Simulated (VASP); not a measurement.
GeSe, 2 atoms in the cell. It takes space group Fm-3m (No. 225, cubic). Conventional cell: a = 5.617 Å, b = 5.617 Å, c = 5.617 Å, α = 90.00°, β = 90.00°, γ = 90.00°. Around Se (site symmetry m-3m) lie 6 Ge at 2.81 Å. Around Ge (site symmetry m-3m) lie 6 Se at 2.81 Å. Measurements of this composition are mostly on another form, of space group No. 62.

* Program: VASP 6.6.1
* Task: density of states
* Functional: rev-vdW-DF2
* Potentials or basis: VASP PAW PBE potentials, release 64 (Se, Ge_d)
* Cutoff: 520 eV
* k mesh: 6 × 6 × 6
* Occupations: gaussian, width 0.01 eV
* Spin: spin-orbit coupling, no magnetisation
* Further INCAR settings: ALGO = Normal; EDIFF = 1.00e-06; NBANDS = 32

Potentials or basis: VASP PAW PBE potentials, release 64 (Se, Ge_d).

The run is started by

```console
$ python run.py
```

Hardware: 1 thread of Intel(R) Xeon(R) Platinum 8488C (Sapphire Rapids), on a shared host.

Problem. Estimate the wall time of this run.

Solution. It took 3.1 min on 1 thread of Intel(R) Xeon(R) Platinum 8488C (Sapphire Rapids), on a shared host, peak memory 0.55 GiB. Counts: scf iterations 14, k points 40.
